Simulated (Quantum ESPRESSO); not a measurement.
Here is a Quantum ESPRESSO 7.5 calculation.

File pw.in:

```
&CONTROL
  calculation = 'scf'
  prefix = 'pwscf'
  outdir = './tmp'
  pseudo_dir = './pseudo'
  tprnfor = .true.
  tstress = .true.
  disk_io = 'low'
/
&SYSTEM
  ibrav = 0
  celldm(1) = 8
  nat = 3
  ntyp = 2
  ecutwfc = 45
  ecutrho = 360
  nbnd = 25
  occupations = 'smearing'
  smearing = 'fd'
  degauss = 0.00367493
  nspin = 2
  starting_magnetization(1) = 0.0556
  starting_magnetization(2) = 0
/
&ELECTRONS
  conv_thr = 6d-10
  electron_maxstep = 120
  mixing_beta = 0.3
/
ATOMIC_SPECIES
Ni    58.6934 ni_pbesol_v1.4.uspp.F.UPF
O     15.9990 o_pbesol_v1.2.uspp.F.UPF
CELL_PARAMETERS alat
  0.5758231717500  -0.3323673929568   0.0000000000000
  0.5758231717500   0.3323673929568   0.0000000000000
 -0.3796748628775   0.0000000000000   1.0689485591882
ATOMIC_POSITIONS crystal
Ni     0.0000000000    0.0000000000    0.0000000000
O      0.2620000000    0.2620000000    0.7690000000
O      0.7380000000    0.7380000000    0.2310000000
K_POINTS automatic
11 11 6 0 0 0
```

File pp_density.in:

```
&INPUTPP
  prefix = 'pwscf'
  outdir = './tmp'
  filplot = 'density.dat'
  plot_num = 0
/
&PLOT
  nfile = 1
  filepp(1) = 'density.dat'
  iflag = 3
  output_format = 6
  fileout = 'density.cube'
/
```

pp_potential.in

```
&INPUTPP
  prefix = 'pwscf'
  outdir = './tmp'
  filplot = 'potential.dat'
  plot_num = 11
/
&PLOT
  nfile = 1
  filepp(1) = 'potential.dat'
  iflag = 3
  output_format = 6
  fileout = 'potential.cube'
/
```

File pp_spin.in:

```
&INPUTPP
  prefix = 'pwscf'
  outdir = './tmp'
  filplot = 'spin.dat'
  plot_num = 6
/
&PLOT
  nfile = 1
  filepp(1) = 'spin.dat'
  iflag = 3
  output_format = 6
  fileout = 'spin.cube'
/
```

Potentials or basis: GBRV 1.5 PBEsol.

Run with:

```sh
$ OMP_NUM_THREADS=1 mpirun -n 2 pw.x -nk 2 -in pw.in > pw.out
$ OMP_NUM_THREADS=1 mpirun -n 1 pp.x -in pp_density.in > pp_density.out
$ OMP_NUM_THREADS=1 mpirun -n 1 pp.x -in pp_potential.in > pp_potential.out
$ OMP_NUM_THREADS=1 mpirun -n 1 pp.x -in pp_spin.in > pp_spin.out
```

(1) What does it give for the largest force?

(2) Estimate the net moment.

(3) What does it give for the band gap on the k mesh?

(4) Predict the pressure.

Results:

(1) 2.076 eV/Å.

(2) 0.00 μB per cell.

(3) 0.71 eV, indirect (least direct gap 0.85 eV).

(4) -17.1 GPa.

Caveat: so large a pressure means that the cell lies far from this level's equilibrium, or that cutoff or potentials fall short; an odd mesh through Γ misses points on the zone boundary, where band edges often lie; forces of over 1 eV/Å show positions far from the minimum, so gaps and moduli don't describe the material at rest.

Cost: the PBEsol single point behind this (3 atoms in its input) took 1.8 min of wall time on 2 MPI ranks of Arm Neoverse V2. The host was shared with other jobs, which can slow a run.
